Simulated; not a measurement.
All numbers below come from an electronic-structure code, DFT PBE, scalar-relativistic, plane waves, PAW. Settings: cutoff 420 eV, Γ-centred meshes spaced at most about 0.3 Å⁻¹, and about 0.25 Å⁻¹ or finer for metals (2π included), Gaussian smearing. No spin polarisation.

These are static total energies at zero pressure.

**Question.** Order these relaxed structures of TiTeSe by energy, lowest first, with the energy over the lowest of them.
A. Space group P-6m2 (No. 187), hexagonal, a = 4.690 Å, c = 3.507 Å. Ti is surrounded by 3 Te at 2.71 Å, 6 Se at 3.23 Å and 2 Ti at 3.51 Å; around Te lie 3 Ti at 2.71 Å, 6 Se at 3.23 Å and 2 Te at 3.51 Å; Se is surrounded by 6 Te at 3.23 Å, 6 Ti at 3.23 Å and 2 Se at 3.51 Å.
B. Space group P3m1 (No. 156), trigonal, a = 3.650 Å, c = 6.941 Å. Ti has 3 Se at 2.54 Å and 3 Te at 2.81 Å; Te has 3 Ti at 2.81 Å; Se has 3 Ti at 2.54 Å.

**Answer.** B (0 meV/atom), A (737 meV/atom). Counting Se or Te atoms around Ti (for each partner element, those within 1.25 times its shortest distance or 1.15 times the sum of covalent radii, where it is the nearest in units of that sum or under 1.3; a plus sign parts groups by distance over the sum of covalent radii): B has Ti 6; A has Ti 3+6. Origin: A, invented; B, reached from a Materials Project cell.

No dispersion correction is applied, so the spacing and binding between layers, chains or molecules are poorly described (P3m1), and this can change margins and order among such cells. Spin–orbit coupling, which can matter for Te, is left out. Cells relaxed within their symmetry can be saddle points. Some candidate types were left out of the draw beforehand, so a known form may be missing.
